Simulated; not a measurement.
**TaRu: the effect of functional**

Crystal: TaRu.

```
Ta Ru
1.0
     3.05300    0.00000    0.00000
     0.00000    3.05300    0.00000
     0.00000    0.00000    3.38900
Ta Ru
1 1
Direct
  0.50000 0.50000 0.50000
  0.00000 0.00000 0.00000
```

Alike in all runs:

```yaml
Program: an electronic-structure code
Task: equation of state
Potentials_or_basis: all-electron LAPW, scalar-relativistic
Basis_error_allowed: 0.001 eV/atom
k_mesh: 9 × 9 × 8
Occupations: fermi-dirac, width 0.05 eV
Spin: no spin polarisation
```

Task: One run gave: V0 of scaled cells 15.50 Å³/atom; B0 272 GPa. Which functional did it use?
A. PBEsol
B. r2SCAN
C. LDA

Result: A.

| functional | V0 of scaled cells (Å³/atom) | B0 (GPa) |
| --- | --- | --- |
| LDA | 15.18 | 287 |
| PBEsol | 15.50 | 272 |
| r2SCAN | 15.73 | 268 |

Caveats: the cell was scaled at fixed shape and fractional positions, which overstates the stiffness of a crystal with free parameters, most of all of layers and chains.

Not every run made on this cell is shown here.

Wall-clock times with 2 atoms in the input: LDA equation of state, 4.1 min; PBEsol equation of state, 4.3 min; r2SCAN equation of state, 4.4 min. They ran on one thread of AMD EPYC 7R43 (Zen 3). Each time covers all that its run computed. The hosts were shared, so the times are rough. The program was a development build.
